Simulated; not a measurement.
Geometry optimisation: input, command and trajectory.

```yaml
crystal:
  lattice:
    - [5.439, 0.0, 0.0]
    - [0.0, 3.373, 0.0]
    - [0.0, 0.0, 6.028]
  atoms:
    - { symbol: Fe, position: [0.99, 0.75, 0.19], spin: 0.62 }
    - { symbol: Fe, position: [0.01, 0.25, 0.81], spin: 0.62 }
    - { symbol: Fe, position: [0.51, 0.25, 0.69], spin: 0.62 }
    - { symbol: Fe, position: [0.49, 0.75, 0.31], spin: 0.62 }
    - { symbol: As, position: [0.8, 0.75, 0.58] }
    - { symbol: As, position: [0.2, 0.25, 0.42] }
    - { symbol: As, position: [0.7, 0.25, 0.08] }
    - { symbol: As, position: [0.3, 0.75, 0.92] }
basis:
  ecutwfc: 420
kpoints:
  mp_grid: { grid: [8, 10, 6] }
hamiltonian:
  xc: pbe
scf:
  occupations: { method: gaussian, width: 0.1 }
output:
  forces: true
  stress: true
  eigenvalues: true
  populations: true
magnetization:
  spin_polarized: true
relax:
  adjacent_minimum: "off"
  f_tol: 0.01
  max_steps: 40
```

```bash
dft run input.yaml --threads 2 --pin off --max-ram 5120MiB --backend cpu --events-out ev --progress --plain --runs-dir out
```

These are results of DFT PBE, scalar-relativistic, plane waves, PAW, not measurements.

Of 5 frames 5 are shown, positions in Å and forces in eV/Å; the SCF threshold varies from step to step.

```xyz
8
Lattice="5.4390 0.0000 0.0000 0.0000 3.3730 0.0000 0.0000 0.0000 6.0280" Properties=species:S:1:pos:R:3:forces:R:3 pbc="T T T" step=1 free_energy_over_end_meV_per_atom=14.00
Fe    5.3846    2.5297    1.1453    0.4186    0.0000    0.4583
Fe    0.0544    0.8433    4.8827   -0.4186    0.0000   -0.4583
Fe    2.7739    0.8433    4.1593   -0.4186    0.0000    0.4583
Fe    2.6651    2.5297    1.8687    0.4186    0.0000   -0.4583
As    4.3512    2.5297    3.4962    0.1689    0.0000   -0.1127
As    1.0878    0.8433    2.5318   -0.1689    0.0000    0.1127
As    3.8073    0.8433    0.4822   -0.1689    0.0000   -0.1127
As    1.6317    2.5297    5.5458    0.1689    0.0000    0.1127
8
Lattice="5.4390 0.0000 0.0000 0.0000 3.3730 0.0000 0.0000 0.0000 6.0280" Properties=species:S:1:pos:R:3:forces:R:3 pbc="T T T" step=2 free_energy_over_end_meV_per_atom=5.32
Fe    5.4087    2.5297    1.1787    0.2571    0.0000    0.2643
Fe    0.0303    0.8433    4.8493   -0.2571    0.0000   -0.2643
Fe    2.7498    0.8433    4.1927   -0.2571    0.0000    0.2643
Fe    2.6892    2.5297    1.8353    0.2571    0.0000   -0.2643
As    4.3346    2.5297    3.4892    0.2502    0.0000   -0.0573
As    1.1044    0.8433    2.5388   -0.2502    0.0000    0.0573
As    3.8239    0.8433    0.4752   -0.2502    0.0000   -0.0573
As    1.6151    2.5297    5.5528    0.2502    0.0000    0.0573
8
Lattice="5.4390 0.0000 0.0000 0.0000 3.3730 0.0000 0.0000 0.0000 6.0280" Properties=species:S:1:pos:R:3:forces:R:3 pbc="T T T" step=3 free_energy_over_end_meV_per_atom=0.39
Fe    5.4401    2.5297    1.2158    0.0456    0.0000   -0.1064
Fe   -0.0011    0.8433    4.8122   -0.0456    0.0000    0.1064
Fe    2.7184    0.8433    4.2298   -0.0456    0.0000   -0.1064
Fe    2.7206    2.5297    1.7982    0.0456    0.0000    0.1064
As    4.3513    2.5297    3.4786   -0.0430    0.0000   -0.0131
As    1.0877    0.8433    2.5494    0.0430    0.0000    0.0131
As    3.8072    0.8433    0.4646    0.0430    0.0000   -0.0131
As    1.6318    2.5297    5.5634   -0.0430    0.0000    0.0131
8
Lattice="5.4390 0.0000 0.0000 0.0000 3.3730 0.0000 0.0000 0.0000 6.0280" Properties=species:S:1:pos:R:3:forces:R:3 pbc="T T T" step=4 free_energy_over_end_meV_per_atom=0.03
Fe    5.4464    2.5297    1.2048    0.0061    0.0000    0.0097
Fe   -0.0074    0.8433    4.8232   -0.0061    0.0000   -0.0097
Fe    2.7121    0.8433    4.2188   -0.0061    0.0000    0.0097
Fe    2.7269    2.5297    1.8092    0.0061    0.0000   -0.0097
As    4.3501    2.5297    3.4794    0.0029    0.0000    0.0276
As    1.0889    0.8433    2.5486   -0.0029    0.0000   -0.0276
As    3.8084    0.8433    0.4654   -0.0029    0.0000    0.0276
As    1.6306    2.5297    5.5626    0.0029    0.0000   -0.0276
8
Lattice="5.4390 0.0000 0.0000 0.0000 3.3730 0.0000 0.0000 0.0000 6.0280" Properties=species:S:1:pos:R:3:forces:R:3 pbc="T T T" step=5 free_energy_over_end_meV_per_atom=0.00
Fe    5.4480    2.5297    1.2047    0.0037    0.0000    0.0016
Fe   -0.0090    0.8433    4.8233   -0.0037    0.0000   -0.0016
Fe    2.7105    0.8433    4.2187   -0.0037    0.0000    0.0016
Fe    2.7285    2.5297    1.8093    0.0037    0.0000   -0.0016
As    4.3498    2.5297    3.4828   -0.0003    0.0000   -0.0019
As    1.0892    0.8433    2.5452    0.0003    0.0000    0.0019
As    3.8087    0.8433    0.4688    0.0003    0.0000   -0.0019
As    1.6303    2.5297    5.5592   -0.0003    0.0000    0.0019
```

It took 7.5 min on 2 threads of Arm Neoverse V1, with other jobs on the host, peak memory 1.5 GiB.

The state reached may not be the lowest one. The program reads another magnetic order as possibly lower. Only parallel moments were tried here.